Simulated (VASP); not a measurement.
RbAu:

```xyz
2
Lattice="4.0980 0.0000 0.0000 0.0000 4.0980 0.0000 0.0000 0.0000 4.0980" Properties=species:S:1:pos:R:3 pbc="T T T"
Au    0.0000    0.0000    0.0000
Rb    2.0490    2.0490    2.0490
```

```yaml
Program: VASP 6.6.1
Task: single point
Functional: PBE
Potentials_or_basis: VASP PAW PBE potentials, release 64 (Au, Rb_sv)
Cutoff: 520 eV
k_mesh: 7 × 7 × 7
Occupations: fermi-dirac, width 0.05 eV
Spin: no spin polarisation
```

On this cell: pressure 1.0 GPa; largest force zero by symmetry; band gap on the k mesh 1.10 eV, indirect (least direct gap 2.35 eV).

The same run follows on a disturbed copy (atoms moved at random, drawn with an rms of 0.05 Å):

```
CELL_PARAMETERS angstrom
4.09800 0.00000 0.00000
0.00000 4.09800 0.00000
0.00000 0.00000 4.09800
ATOMIC_POSITIONS crystal
Au 0.00046 0.00091 0.99898
Rb 0.49889 0.50200 0.49060
```

**Question.** What does the disturbed cell give?

**Answer.** The energy moves by +0.3 meV/atom; pressure 1.0 GPa; largest force 0.039 eV/Å; band gap on the k mesh 1.10 eV, indirect (least direct gap 2.35 eV).

Forces on the atoms (eV/Å):
```
Au  -0.007  0.005 -0.038
Rb   0.007 -0.005  0.038
```

Caveats: spin-orbit coupling is left out, which moves the levels of the heavy elements; an odd mesh through Γ misses points on the zone boundary, where band edges often lie.

Run times: of two timed runs behind this (PBE single point; inputs of 2 atoms), the shorter took 16 s of wall time and the longer 2.3 min, on one MPI rank of Intel Xeon Platinum 8488C (Sapphire Rapids). Launch command: `mpirun -np 1 vasp_std > vasp.out`. The hosts were shared with other jobs.
